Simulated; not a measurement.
NbRu under changes of volume

One of the cells (16.139 Å³/atom); the others are scaled copies at fixed shape and fractional positions:

```
CELL_PARAMETERS angstrom
3.18400 0.00000 0.00000
0.00000 3.18400 0.00000
0.00000 0.00000 3.18400
ATOMIC_POSITIONS crystal
Ru 0.50000 0.50000 0.50000
Nb 0.00000 0.00000 0.00000
```

* Program: an electronic-structure code
* Functional: PBEsol
* Potentials or basis: all-electron LAPW, scalar-relativistic
* Cutoff: 266 eV (chosen from the basis error)
* Basis error allowed: 0.0005 eV/atom
* k mesh: 8 × 8 × 8
* Occupations: fermi-dirac, width 0.05 eV
* Spin: no spin polarisation

| volume (Å³/atom) | energy over the lowest point (meV/atom) | pressure (GPa) |
| --- | --- | --- |
| 15.171 | 4.74 | 5.3 |
| 15.494 | 0.00 | -0.2 |
| 15.817 | 5.76 | -5.2 |
| 16.139 | 20.95 | -9.6 |
| 16.462 | 44.60 | -13.6 |
| 16.785 | ? | ? |
| 17.108 | 113.83 | -20.3 |

Q: What does the run at 16.785 Å³/atom give?

A: Energy over the lowest point 75.82 meV/atom; pressure -17.2 GPa.

Worked out: A Birch-Murnaghan fit of order 3 (a polynomial in V^(-2/3)) to the other rows has its minimum at 15.47 Å³/atom with B0 = V·E''(V) = 252 GPa and B' = 4.3. It gives 75.83 meV/atom at 16.785 Å³/atom, against the run's 75.82, and -dE/dV = -17.2 GPa, against -17.2.

Energies are extrapolated to zero smearing.

The runs don't all hold the same shells in valence.

Time and hardware: 7 timed runs behind this (PBEsol single point; inputs of 2 atoms) needed 14 to 16 s of wall time each (median 15 s), on one thread of Arm Neoverse V2. Launch command: `dft run input.yaml --threads 1 --pin off --max-ram 3072MiB --backend cpu --events-out ev --progress --plain --runs-dir out`. The hosts were shared, and the program was a development build.
